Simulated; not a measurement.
The system is RuPbO3.

```
Pb Ru O
1.0
     4.00014    0.00000    0.00000
     0.00000    4.00014    0.00000
     0.00000    0.00000    4.00014
Pb Ru O
1 1 3
Direct
  0.50000 0.50000 0.50000
  0.00000 0.00000 0.00000
  0.50000 0.00000 0.00000
  0.00000 0.50000 0.00000
  0.00000 0.00000 0.50000
```

The cell comes from a database or a generator and needn't be the stable form of this composition.

Base run:

| Quantity | Value |
| --- | --- |
| Program | unnamed code |
| Functional | PBEsol |
| Potentials or basis | built-in PAW |
| Cutoff | 420 eV (not typed: the program's choice for these potentials) |
| k mesh | 5 × 5 × 5 |
| Occupations | fermi-dirac, width 0.05 eV |
| Spin | no spin polarisation |

Its results: band gap on the k mesh none (metal or under the smearing width); pressure -9.5 GPa.

Task: The run is repeated on the same cell with these changes: functional from PBEsol to BLYP. What comes out?

Result: Band gap on the k mesh none (metal or under the smearing width); pressure 4.3 GPa.

BLYP binds less tightly than PBEsol, so the same cell stands under more pressure.

Caveats: spin-orbit coupling is left out, which moves the levels of the heavy elements; the PAW data sets come from PBE, with cores solved anew for the run's functional, which leaves a small shift of forces and pressure.

Wall-clock times with 5 atoms in the input: PBEsol band structure, 4 s; BLYP band structure, 5.9 s. They ran on 2 threads of Arm Neoverse V1. Launch command: `dft run input.yaml --threads 2 --pin off --max-ram 5632MiB --backend cpu --events-out ev --progress --plain --runs-dir out`. Each time covers all that its run computed. The hosts were shared with other jobs. The program was a development build.
